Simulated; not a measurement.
Ti$_{2}$Ga: checking dH/dP = V

All numbers below come from an electronic-structure code, DFT r2SCAN, scalar-relativistic, plane waves, PAW. Run with 500 eV cutoff, 12×12×8 k-mesh, Gaussian smearing of 0.10 eV, no spin polarisation.

The relaxed crystal:

```
Ti Ga
1.0
     4.50178    0.00000    0.00000
    -2.25089    3.89865    0.00000
     0.00000    0.00000    5.45551
Ti Ga
4 2
Direct
  0.33333 0.66667 0.75000
  0.66667 0.33333 0.25000
  0.00000 0.00000 0.00000
  0.00000 0.00000 0.50000
  0.33333 0.66667 0.25000
  0.66667 0.33333 0.75000
```

Cell and atoms were relaxed at each target pressure within the start's symmetry (P6_3/mmc), at zero temperature; other phases can be more stable under pressure. H = E + PV with P the target; E is the free energy at the smearing used, whose derivative the pressure is, per atom and counted from zero pressure.

```
P (GPa) V (Å³/atom) E − E0 (meV) H − H0 (meV)
      0       15.958           0.0           0.0
      3       15.606           3.2         295.4
      8       15.091          20.7         774.2
     15       14.491          63.3        1420.0
     30       13.493         200.9        2727.4
     60       12.137         572.2        5117.5
```

Question: Thermodynamics gives dH/dP = V along a relaxed path. Integrate V over P by the trapezoid rule and compare with the computed enthalpies.

Answer: With 1 eV/Å³ = 160.22 GPa, each step adds the mean volume times ΔP / 160.22:
```
P (GPa)  ∫V dP (meV) H − H0 (meV) difference (meV)
      3        295.5         295.4               0.1
      8        774.5         774.2               0.3
     15       1420.7        1420.0               0.7
     30       2730.7        2727.4               3.3
     60       5130.3        5117.5              12.8
```

V(P) curves upward, so the trapezoid rule runs high; integrating a smooth curve through the same points (P as a polynomial of degree 4 in ln V) puts that excess at about 12.7 meV at 60 GPa, against the 12.8 meV found.

Question: At 60 GPa, how much of the enthalpy change is stored energy and how much is the PV term?

Answer: E rises by 572 meV/atom and PV is 60 × 12.137 / 160.22 = 4545 meV/atom, so PV makes 89 % of ΔH. So between rival structures at high pressure a small difference in volume can outweigh the difference in energy: 1 % of this volume is worth 45.5 meV/atom at this pressure.

Question: What bulk modulus do the lowest pressures give, and how is the compression shared among the axes?

Answer: From the pressures that the runs reached, -3.00 GPa (16.354 Å³) and 2.99 GPa (15.606 Å³), B = −ΔP/Δln V = 5.99 / 0.0468 = 128 GPa, a mean over that range. The linear compressibilities −Δln(length)/ΔP are 2.40 along a, 2.40 along b, 3.01 along c (in TPa⁻¹). With fixed angles they add up to 1/B: 7.82 against 7.82. Softest: c, at 38 % of the volume change per axis.

Time and hardware: 7 of the runs behind this (inputs of 6 atoms) took 2 to 3.7 min of wall time each (median 2.8 min), on one thread of Intel Xeon 6975P-C (Granite Rapids) or Intel Xeon Platinum 8259CL (Skylake/Cascade Lake). Among them: r2SCAN cell relaxation, 2 min. Launch command: `dft run input.yaml --threads 1 --pin off --max-ram 2560MiB --backend cpu --events-out ev --progress --plain --runs-dir out`. The hosts were shared with other jobs. The program was a development build.
